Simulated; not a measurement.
# KZn4P3: normal modes, part 3 of 3

This session takes KZn4P3 and sets out to relax the cell and compute the harmonic modes.

DFT PBE, scalar-relativistic, plane waves, PAW. The steps go on from the part before.

### 4 The reference: the undisturbed cell on the scan's mesh

File input.yaml:

```yaml
crystal:
  lattice:
    - [2.0268989252, 1.1702306401, 11.5162892885]
    - [-2.0268989252, 1.1702306401, 11.5162892885]
    - [0.0, -2.3404612802, 11.5162892885]
  atoms:
    - { symbol: K, position: [0.5, 0.5, 0.5] }
    - { symbol: Zn, position: [0.3036003807, 0.3036003807, 0.3036003807] }
    - { symbol: Zn, position: [0.6963996193, 0.6963996193, 0.6963996193] }
    - { symbol: Zn, position: [0.0862392042, 0.0862392042, 0.0862392042] }
    - { symbol: Zn, position: [0.9137607958, 0.9137607958, 0.9137607958] }
    - { symbol: P, position: [0.2349017739, 0.2349017739, 0.2349017739] }
    - { symbol: P, position: [0.7650982261, 0.7650982261, 0.7650982261] }
    - { symbol: P, position: [0.0, 0.0, 0.0] }
basis:
  ecutwfc: 420
kpoints:
  mp_grid: { grid: [9, 9, 9] }
hamiltonian:
  xc: pbe
scf:
  occupations: { method: gaussian, width: 0.05 }
output:
  forces: true
  stress: true
  eigenvalues: true
```

Run with:

```sh
$ dft run input.yaml --threads 2 --pin off --max-ram 5120MiB --backend cpu --events-out ev --progress --plain --runs-dir out
```

What it wrote:

```text
Warning: RAYON_NUM_THREADS=2 ignored (pool sized by the plan → 2); use --threads N
basis.fft_grid_basis auto: the FFT boxes are laid along the combinations [[1, 0, -1], [0, 1, -1], [0, 0, 1]] of the cell's own vectors, 4.054, 4.054 and 11.752 Å long. The dense box has 30×30×80 points. Along the cell's own vectors, as sized, it would have 80×80×80, 7.11 times as many. Of the 12 symmetry operations that the crystal satisfies within crystal.symmetry.tolerance (time reversal apart; of a slab, those that keep its plane) the dense box along the cell's own vectors carries 12, and the one as laid loses 8 of those. basis.fft_grid_basis: typed keeps the cell's own vectors: state it where this run's energies or levels are differenced outside the engine with another run's, or held beside a run that keeps those vectors.
Engine: dft, x86_64-unknown-linux-gnu
Pseudopotentials: kind: paw
Pseudopotential: K, paw, valence charge 9, recommended cutoff 420 eV (normal), K.paw
Pseudopotential: Zn, paw, valence charge 12, recommended cutoff 420 eV (normal), Zn.paw
Pseudopotential: P, paw, valence charge 5, recommended cutoff 420 eV (normal), P.paw
Functional definition: PBE
  parameter kappa = 0.804
  parameter beta = 0.06672455060314922
  exchange = pbe_x(kappa = kappa, mu = beta*pi^2/3)
  correlation = pbe_c(beta = beta)
Crystal: 8 atoms, lattice volume = 163.896 Å³
Basis set: ecut = 420 eV, 3195 PW (Γ), FFT grids on a1−a3, a2−a3, a3, exchange–correlation on 60×60×160 points (8 copies of the dense FFT grid, shifted against one another)
Bands: 44, of which v1, the nominal top of the filled ones, is band 36 counted from 1 (35 counted from 0)
Symmetry: 12 space group operations
Space group: R-3m (ITA 166), of the structure as read, at distance tolerance 5.5e-5 Å
k-points: 85 of 729
Non-local potential: K, projectors of the file, l = 0: 3, l = 1: 2, l = 2: 2
Non-local potential: Zn, projectors of the file, l = 0: 2, l = 1: 2, l = 2: 3, l = 3: 1
Non-local potential: P, projectors of the file, l = 0: 2, l = 1: 2, l = 2: 2
PAW form: soft (Blöchl's): semilocal exchange-correlation on the pseudo side does not see the compensation charge
PAW one-centre angular grid: K, 110 points (default); XC on 64 Gauss nodes
PAW one-centre angular grid: Zn, 590 points (default); XC on 64 Gauss nodes
PAW one-centre angular grid: P, 110 points (default); XC on 64 Gauss nodes
Initial density: superposition of atomic densities (neutral atoms: chi_scale 0, normalization atom), corrected by the library's trained network
Initial wavefunctions: pseudopotential atomic-orbital guess
Functional: x = pbe(κ = 0.804, μ = 0.2195149727645171), c = pbe(β = 0.06672455060314922)
SCF iter   1: F=—  HF=-17083.527642 eV  |F-HF|=—  |Δ(HF+E_count)|=         —  Δρ=1.61e-3  dr2=1.26e-2  ethr=1.77e-3  ⟨swp⟩=11.2  Hψ=20774  notcnv=0  defer=18
preconditioner: auto → Resta (q_TF=auto, 2.379 Å⁻¹)  ε∞=6.7  [insulator: Δε(μ)=0.506 eV  Ē_g=10.140 eV  σ=0.050 eV  W_gap=1.00  n_scr=44 (ndim 8)  ℏωp=24.3 eV  f_vac=0.041  D(μ)=0.00/eV (n_scr^D=0)  ε∞_Penn≈6.7]
SCF iter   2: F=—  HF=-17083.525729 eV  |F-HF|=—  |Δ(HF+E_count)|=   1.91e-3  Δρ=9.49e-4  dr2=2.41e-3  ethr=1.75e-5  ⟨swp⟩=2.1  Hψ=5311  notcnv=0  defer=104
SCF iter   3: F=—  HF=-17083.525449 eV  |F-HF|=—  |Δ(HF+E_count)|=   2.80e-4  Δρ=3.87e-4  dr2=5.46e-4  ethr=3.34e-6  ⟨swp⟩=2.5  Hψ=5253  notcnv=0  defer=40
automatic band count: iteration 3 solves 43 bands in place of 44: the levels show a gap, and the empty bands left out lie too high to hold charge; the band table lists the bands solved (type scf.n_extra_bands for more)
SCF iter   4: F=—  HF=-17083.525502 eV  |F-HF|=—  |Δ(HF+E_count)|=   5.31e-5  Δρ=3.00e-4  dr2=1.55e-4  ethr=7.59e-7  ⟨swp⟩=2.0  Hψ=5508  notcnv=0  defer=40
SCF iter   5: F=—  HF=-17083.525476 eV  |F-HF|=—  |Δ(HF+E_count)|=   2.54e-5  Δρ=1.45e-4  dr2=4.27e-5  ethr=2.15e-7  ⟨swp⟩=2.0  Hψ=5748  notcnv=0  defer=40
SCF iter   6: F=—  HF=-17083.525467 eV  |F-HF|=—  |Δ(HF+E_count)|=   9.26e-6  Δρ=4.01e-5  dr2=4.73e-6  ethr=5.93e-8  ⟨swp⟩=2.0  Hψ=5512  notcnv=0  defer=40
SCF iter   7: F=—  HF=-17083.525470 eV  |F-HF|=—  |Δ(HF+E_count)|=   2.80e-6  Δρ=1.12e-5  dr2=4.14e-7  ethr=6.57e-9  ⟨swp⟩=2.0  Hψ=6211  notcnv=0  defer=40
SCF iter   8: F=—  HF=-17083.525470 eV  |F-HF|=—  |Δ(HF+E_count)|=   2.11e-7  Δρ=1.01e-5  dr2=1.39e-7  ethr=1.39e-10  ⟨swp⟩=10.2  Hψ=18539  notcnv=0
SCF iter   9: F=-17083.525470 eV  HF=-17083.525470 eV  |F-HF|=2.44e-9  |Δ(HF+E_count)|=   5.70e-8  Δρ=1.94e-6  dr2=8.35e-9  ethr=1.39e-10  ⟨swp⟩=4.5  Hψ=12831  notcnv=0
SCF 1 converged in 9 iterations: F = -17083.525470 eV  dr2 = 8.35e-9
SCF converged after 9 iterations
Free energy (F): -17083.525470 eV
Harris-Foulkes:  -17083.525470 eV  (|F-HF|=2.44e-9)
Internal energy: -17083.525470 eV  (E = F + TS)
E sigma→0 (E₀):  -17083.525470 eV
Fermi energy:    7.422840 eV
--- Per-component energies (eV) ---
  E_band       = -29.636933
  E_kinetic    = 987.322050
  E_local      = -9235.221091  (includes V_loc(G=0)·N_el)
  E_nonlocal   = 2565.160853
  E_hartree    = 3919.889380
  E_xc         = -868.829042
  E_vxc        = -555.465602  (∫ρ·V_xc dr)
  E_paw        = -9796.686282  (= ΣΔE_a)
  E_vpaw       = -1631.211984  (= ΣTr[D̂ρ^β])
  E_aug_tail   = -0.001435  (compensation charges beyond the density's cutoff)
  E_ewald      = -4655.159902
  E_smearing   = -0.000000  (= −TS)
  E_closure    = 0.000000  (closes the sum)
  Σ components = -17083.525470   (vs F -17083.525470, Δ=0.00e0)
--- Forces (eV/Å), atoms counted from 1 ---
  atom   1  K     -0.00000000    -0.00000000     0.00000000
  atom   2  Zn     0.00000000     0.00000000    -0.00002169
  atom   3  Zn    -0.00000000    -0.00000000     0.00002169
  atom   4  Zn     0.00000000     0.00000000     0.00426769
  atom   5  Zn    -0.00000000    -0.00000000    -0.00426769
  atom   6  P      0.00000000     0.00000000     0.00173899
  atom   7  P     -0.00000000    -0.00000000    -0.00173899
  atom   8  P     -0.00000000     0.00000000    -0.00000000
  max |Σ_I F_I| component: 8.67e-19 eV/Å
--- Stress (GPa, compression-positive) ---
       -0.015610       0.000000       0.000000
        0.000000      -0.015610       0.000000
        0.000000       0.000000      -0.006575
  P = ⅓ Tr σ = -0.0126 GPa (-0.126 kbar)
--- Band table (eV; the first three rows and the last of 85) ---
  k-point 0: bands = ["-23.4826", "-7.0509", "-6.9275", "-6.9275", "-4.7599", "-3.8644", "-3.6504", "-0.4155", "-0.4155", "-0.4078", "-0.3032", "-0.3032", "-0.1028", "-0.1028", "-0.0955", "-0.0955", "0.0092", "0.1232", "0.1232", "0.1365", "0.1365", "0.2931", "0.3416", "0.3416", "0.3543", "0.3920", "0.3920", "2.0937", "3.5451", "6.1933", "6.1933", "6.6435", "6.7718", "6.7718", "7.1802", "7.1802", "7.6861", "8.4876", "8.8610", "9.7826", "10.4521", "10.4521", "11.5886"]
  k-point 1: bands = ["-23.4802", "-7.0382", "-6.9599", "-6.9339", "-4.6552", "-3.7944", "-3.5736", "-0.4282", "-0.4041", "-0.3815", "-0.2886", "-0.2851", "-0.1258", "-0.0994", "-0.0966", "-0.0758", "0.0090", "0.1124", "0.1138", "0.1512", "0.1536", "0.2757", "0.3385", "0.3411", "0.3681", "0.3807", "0.3915", "2.2093", "3.6435", "5.1600", "5.8014", "5.9037", "6.1795", "6.5963", "6.6891", "6.9851", "8.4760", "9.1335", "9.5826", "9.9675", "10.1994", "10.8217", "11.5232"]
  k-point 2: bands = ["-23.4743", "-7.0399", "-7.0060", "-6.9502", "-4.3628", "-3.5969", "-3.3805", "-0.4499", "-0.3787", "-0.3053", "-0.2508", "-0.2465", "-0.1489", "-0.1143", "-0.0717", "-0.0444", "0.0074", "0.1161", "0.1255", "0.1565", "0.1653", "0.2358", "0.3055", "0.3389", "0.3569", "0.3918", "0.4584", "2.5232", "3.3635", "4.1797", "4.4091", "4.9183", "5.3413", "6.1688", "6.5500", "6.5748", "8.2773", "9.5686", "9.8179", "10.2946", "10.4820", "11.1361", "11.5251"]
  k-point 84: bands = ["-23.4802", "-7.0387", "-6.9599", "-6.9339", "-4.6260", "-3.9239", "-3.4686", "-0.4290", "-0.4041", "-0.3862", "-0.2883", "-0.2851", "-0.1224", "-0.0984", "-0.0973", "-0.0757", "0.0228", "0.1132", "0.1146", "0.1508", "0.1535", "0.2754", "0.3252", "0.3416", "0.3664", "0.3911", "0.4223", "1.9848", "4.0480", "5.1734", "5.6550", "5.9019", "6.1960", "6.3550", "6.6110", "6.9686", "8.6078", "9.4259", "9.5965", "9.8215", "10.4109", "10.8638", "11.1350"]
```

It took 20 s on 2 threads of Intel Xeon Platinum 8488C (Sapphire Rapids), shared host; peak memory 0.85 GiB.

The reference gives a free energy of -17083.5255 eV, pressure -0.01 GPa, largest force 0.004 eV/Å and gap on the mesh 0.49 eV.

### 5 Changed: n_extra_bands 8, accuracy high, ecutwfc left out

Edit input.yaml of step 4 so:

```diff
@@ -14,4 +14,2 @@
     - { symbol: P, position: [0.0, 0.0, 0.0] }
-basis:
-  ecutwfc: 420
 kpoints:
@@ -22,5 +20,7 @@
   occupations: { method: gaussian, width: 0.05 }
+  n_extra_bands: 8
 output:
   forces: true
+  eigenvalues: true
   stress: true
-  eigenvalues: true
+accuracy: high
```

Run with:

```sh
$ dft run input.yaml --threads 2 --pin off --max-ram 5120MiB --backend cpu --events-out ev --progress --plain --runs-dir out
```

What it wrote (excerpt; [...] marks lines left out):

```text
Warning: RAYON_NUM_THREADS=2 ignored (pool sized by the plan → 2); use --threads N
[...]
scf.n_extra_bands = 8 over 36 filled bands (N_el = 72.0): the run solves 44 bands
[...]
[... 4 set-up lines as earlier in the session ...]
[...]
  atom   5  Zn    -0.00000000    -0.00000000    -0.00427153
  atom   6  P      0.00000000     0.00000000     0.00171234
  atom   7  P     -0.00000000    -0.00000000    -0.00171234
  atom   8  P     -0.00000000     0.00000000    -0.00000000
[...]
--- Stress (GPa, compression-positive) ---
       -0.015605       0.000000       0.000000
        0.000000      -0.015605       0.000000
        0.000000       0.000000      -0.006553
  P = ⅓ Tr σ = -0.0126 GPa (-0.126 kbar)
--- Band table (eV; the first three rows and the last of 85) ---
[...]
```

Wall time 23 s (2 threads of Intel Xeon Platinum 8488C (Sapphire Rapids), shared host); peak memory 0.86 GiB.

```csv
run,ending,energy change,pressure (GPa),gap (eV),force (eV/Å),cycles,time
step 4,converged,0,0.0,0.49,0.00,9,20 s
variant,converged,0.0 meV/atom,0.0,0.49,0.00,12,23 s
```

The changed input (accuracy level) leaves the energy the same to the digits printed.

### 6 Normal modes

Edit input.yaml of step 4 so:

```diff
@@ -23,4 +23,8 @@
 output:
-  forces: true
-  stress: true
   eigenvalues: true
+phonons:
+  method: fd
+  supercell: [1, 1, 1]
+  amplitude: 0.02
+  eigenvectors: true
+  dielectric: false
```

Run with:

```sh
$ dft run input.yaml --threads 2 --pin off --max-ram 5120MiB --backend cpu --events-out ev --progress --plain --runs-dir out
```

What it wrote:

```text
Warning: RAYON_NUM_THREADS=2 ignored (pool sized by the plan → 2); use --threads N
[... 10 set-up lines as earlier in the session ...]
Crystal: 8 atoms, lattice volume = 163.896 Å³
Basis set: ecut = 420 eV, 3195 PW (Γ), exchange–correlation on 160×160×160 points (8 copies of the dense FFT grid, shifted against one another)
Bands: 44, of which v1, the nominal top of the filled ones, is band 36 counted from 1 (35 counted from 0)
[... 1 set-up line as earlier in the session ...]
k-points: 85 of 729
[... 10 set-up lines as earlier in the session ...]
SCF iter   1: F=—  HF=-17083.527742 eV  |F-HF|=—  |Δ(HF+E_count)|=         —  Δρ=1.61e-3  dr2=1.27e-2  ethr=1.77e-3  ⟨swp⟩=11.2  Hψ=20602  notcnv=0  defer=18
preconditioner: auto → Resta (q_TF=auto, 2.379 Å⁻¹)  ε∞=6.7  [insulator: Δε(μ)=0.506 eV  Ē_g=10.140 eV  σ=0.050 eV  W_gap=1.00  n_scr=44 (ndim 8)  ℏωp=24.3 eV  f_vac=0.041  D(μ)=0.00/eV (n_scr^D=0)  ε∞_Penn≈6.7]
SCF iter   2: F=—  HF=-17083.525701 eV  |F-HF|=—  |Δ(HF+E_count)|=   2.04e-3  Δρ=9.50e-4  dr2=2.41e-3  ethr=1.77e-5  ⟨swp⟩=2.1  Hψ=5419  notcnv=0  defer=92
SCF iter   3: F=—  HF=-17083.525416 eV  |F-HF|=—  |Δ(HF+E_count)|=   2.85e-4  Δρ=3.89e-4  dr2=5.52e-4  ethr=3.35e-6  ⟨swp⟩=2.4  Hψ=5179  notcnv=0  defer=92
SCF iter   4: F=—  HF=-17083.525470 eV  |F-HF|=—  |Δ(HF+E_count)|=   5.43e-5  Δρ=3.00e-4  dr2=1.55e-4  ethr=7.67e-7  ⟨swp⟩=2.0  Hψ=5537  notcnv=0  defer=92
SCF iter   5: F=—  HF=-17083.525444 eV  |F-HF|=—  |Δ(HF+E_count)|=   2.68e-5  Δρ=1.46e-4  dr2=4.32e-5  ethr=2.15e-7  ⟨swp⟩=2.0  Hψ=5753  notcnv=0  defer=92
SCF iter   6: F=—  HF=-17083.525441 eV  |F-HF|=—  |Δ(HF+E_count)|=   3.06e-6  Δρ=4.04e-5  dr2=4.75e-6  ethr=5.99e-8  ⟨swp⟩=2.0  Hψ=5496  notcnv=0  defer=92
SCF iter   7: F=—  HF=-17083.525470 eV  |F-HF|=—  |Δ(HF+E_count)|=   2.93e-5  Δρ=1.13e-5  dr2=4.25e-7  ethr=6.60e-9  ⟨swp⟩=2.0  Hψ=6230  notcnv=0  defer=92
SCF iter   8: F=—  HF=-17083.525470 eV  |F-HF|=—  |Δ(HF+E_count)|=   2.12e-7  Δρ=1.02e-5  dr2=1.41e-7  ethr=5.90e-10  ⟨swp⟩=2.0  Hψ=6147  notcnv=0  defer=92
SCF iter   9: F=—  HF=-17083.525470 eV  |F-HF|=—  |Δ(HF+E_count)|=   5.78e-8  Δρ=2.00e-6  dr2=8.89e-9  ethr=1.96e-10  ⟨swp⟩=2.0  Hψ=6012  notcnv=0  defer=92
SCF iter  10: F=-17083.525470 eV  HF=-17083.525470 eV  |F-HF|=3.93e-10  |Δ(HF+E_count)|=   5.10e-9  Δρ=4.61e-7  dr2=5.58e-10  ethr=1.39e-12  ⟨swp⟩=10.4  Hψ=19137  notcnv=0
SCF 1 converged in 10 iterations: F = -17083.525470 eV  dr2 = 5.58e-10
Symmetry: 2 space group operations
k-points: 205 of 729 (time reversal used)
[... 2 set-up lines as earlier in the session ...]
[... 2 lines left out ...]
preconditioner: auto → Resta (q_TF=auto, 2.379 Å⁻¹)  ε∞=6.7  [insulator: Δε(μ)=0.491 eV  Ē_g=10.134 eV  σ=0.050 eV  W_gap=1.00  n_scr=44 (ndim 8)  ℏωp=24.3 eV  f_vac=0.040  D(μ)=0.00/eV (n_scr^D=0)  ε∞_Penn≈6.7]
[... 8 lines left out ...]
SCF 2 converged in 9 iterations: F = -17083.524881 eV  dr2 = 5.94e-11
[... 2 lines left out ...]
preconditioner: auto → Resta (q_TF=auto, 2.379 Å⁻¹)  ε∞=6.7  [insulator: Δε(μ)=0.490 eV  Ē_g=10.134 eV  σ=0.050 eV  W_gap=1.00  n_scr=44 (ndim 8)  ℏωp=24.3 eV  f_vac=0.040  D(μ)=0.00/eV (n_scr^D=0)  ε∞_Penn≈6.7]
[... 9 lines left out ...]
SCF 3 converged in 10 iterations: F = -17083.525137 eV  dr2 = 1.46e-11
[... 2 lines left out ...]
preconditioner: auto → Resta (q_TF=auto, 2.379 Å⁻¹)  ε∞=6.7  [insulator: Δε(μ)=0.482 eV  Ē_g=10.133 eV  σ=0.050 eV  W_gap=1.00  n_scr=44 (ndim 8)  ℏωp=24.3 eV  f_vac=0.040  D(μ)=0.00/eV (n_scr^D=0)  ε∞_Penn≈6.7]
[... 8 lines left out ...]
SCF 4 converged in 9 iterations: F = -17083.524457 eV  dr2 = 6.17e-11
[... 2 lines left out ...]
preconditioner: auto → Resta (q_TF=auto, 2.379 Å⁻¹)  ε∞=6.7  [insulator: Δε(μ)=0.471 eV  Ē_g=10.134 eV  σ=0.050 eV  W_gap=1.00  n_scr=44 (ndim 8)  ℏωp=24.3 eV  f_vac=0.040  D(μ)=0.00/eV (n_scr^D=0)  ε∞_Penn≈6.7]
[... 5 lines left out ...]
SCF 5 converged in 6 iterations: F = -17083.524346 eV  dr2 = 2.95e-11
[... 2 lines left out ...]
preconditioner: auto → Resta (q_TF=auto, 2.379 Å⁻¹)  ε∞=6.7  [insulator: Δε(μ)=0.488 eV  Ē_g=10.138 eV  σ=0.050 eV  W_gap=1.00  n_scr=44 (ndim 8)  ℏωp=24.3 eV  f_vac=0.040  D(μ)=0.00/eV (n_scr^D=0)  ε∞_Penn≈6.7]
[... 6 lines left out ...]
SCF iter   8: F=—  HF=-17083.523986 eV  |F-HF|=—  |Δ(HF+E_count)|=   5.97e-9  Δρ=9.61e-7  dr2=1.34e-9  ethr=1.82e-11  ⟨swp⟩=2.0  Hψ=14572  notcnv=0  defer=439
SCF iter   9: F=—  HF=-17083.523986 eV  |F-HF|=—  |Δ(HF+E_count)|=  5.78e-10  Δρ=2.26e-7  dr2=1.04e-10  ethr=1.86e-12  ⟨swp⟩=2.0  Hψ=14654  notcnv=0  defer=439
SCF iter  10: F=-17083.523986 eV  HF=-17083.523986 eV  |F-HF|=1.09e-11  |Δ(HF+E_count)|=  1.60e-10  Δρ=9.62e-8  dr2=1.78e-11  ethr=1.00e-12  ⟨swp⟩=4.5  Hψ=31014  notcnv=0
SCF 6 converged in 10 iterations: F = -17083.523986 eV  dr2 = 1.78e-11
iter 1 solved again at ethr=9.37e-10 eV; its pass at ethr=3.10e-3 eV (dr2=6.74e-7 eV) is discarded
SCF iter   1: F=—  HF=-17083.523946 eV  |F-HF|=—  |Δ(HF+E_count)|=         —  Δρ=2.80e-5  dr2=6.52e-7  ethr=9.37e-10  ⟨swp⟩=3.4  Hψ=41870  notcnv=0  defer=420
preconditioner: auto → Resta (q_TF=auto, 2.379 Å⁻¹)  ε∞=6.7  [insulator: Δε(μ)=0.468 eV  Ē_g=10.130 eV  σ=0.050 eV  W_gap=1.00  n_scr=44 (ndim 8)  ℏωp=24.3 eV  f_vac=0.040  D(μ)=0.00/eV (n_scr^D=0)  ε∞_Penn≈6.7]
SCF iter   2: F=—  HF=-17083.523937 eV  |F-HF|=—  |Δ(HF+E_count)|=   8.54e-6  Δρ=1.52e-5  dr2=2.01e-7  ethr=9.05e-10  ⟨swp⟩=2.2  Hψ=14916  notcnv=0  defer=420
SCF iter   3: F=—  HF=-17083.523937 eV  |F-HF|=—  |Δ(HF+E_count)|=   5.99e-8  Δρ=7.69e-6  dr2=5.89e-8  ethr=2.79e-10  ⟨swp⟩=2.0  Hψ=14814  notcnv=0  defer=420
SCF iter   4: F=—  HF=-17083.523937 eV  |F-HF|=—  |Δ(HF+E_count)|=   3.16e-8  Δρ=1.46e-6  dr2=3.62e-9  ethr=8.18e-11  ⟨swp⟩=2.0  Hψ=14534  notcnv=0  defer=420
SCF iter   5: F=—  HF=-17083.523937 eV  |F-HF|=—  |Δ(HF+E_count)|=   1.17e-9  Δρ=4.20e-7  dr2=4.01e-10  ethr=5.03e-12  ⟨swp⟩=2.0  Hψ=13364  notcnv=0  defer=420
SCF iter   6: F=-17083.523937 eV  HF=-17083.523937 eV  |F-HF|=5.82e-11  |Δ(HF+E_count)|=  2.33e-10  Δρ=2.31e-7  dr2=7.94e-11  ethr=1.00e-12  ⟨swp⟩=5.0  Hψ=33534  notcnv=0
SCF 7 converged in 6 iterations: F = -17083.523937 eV  dr2 = 7.94e-11
```

It took 7.2 min on 2 threads of Intel Xeon Platinum 8488C (Sapphire Rapids), shared host.

Time ran out before the run ended; nothing from it is used below.

### 7 Outcome

What follows sums up all 3 parts. Changes of volume or cell count from the first structure of part 1.

| quantity | value |
| --- | --- |
| relaxed cell (conventional) | a = 4.054 Å, b = 4.054 Å, c = 34.549 Å, α = 90.00°, β = 90.00°, γ = 120.00° |
| space group (0.01 Å) | R-3m (No. 166) |
| volume | 20.49 Å³/atom |
| formation energy (elements from runs with the same settings, not shown) | -0.33 eV/atom |
| zone-centre modes of this cell by finite displacements | timeout |
| step 5, run with n_extra_bands 8, accuracy high, ecutwfc left out (against step 4) | 0.0 meV/atom |

In words: Relaxation raised the volume by 1.5 %. PBE usually gives cells somewhat too large. 
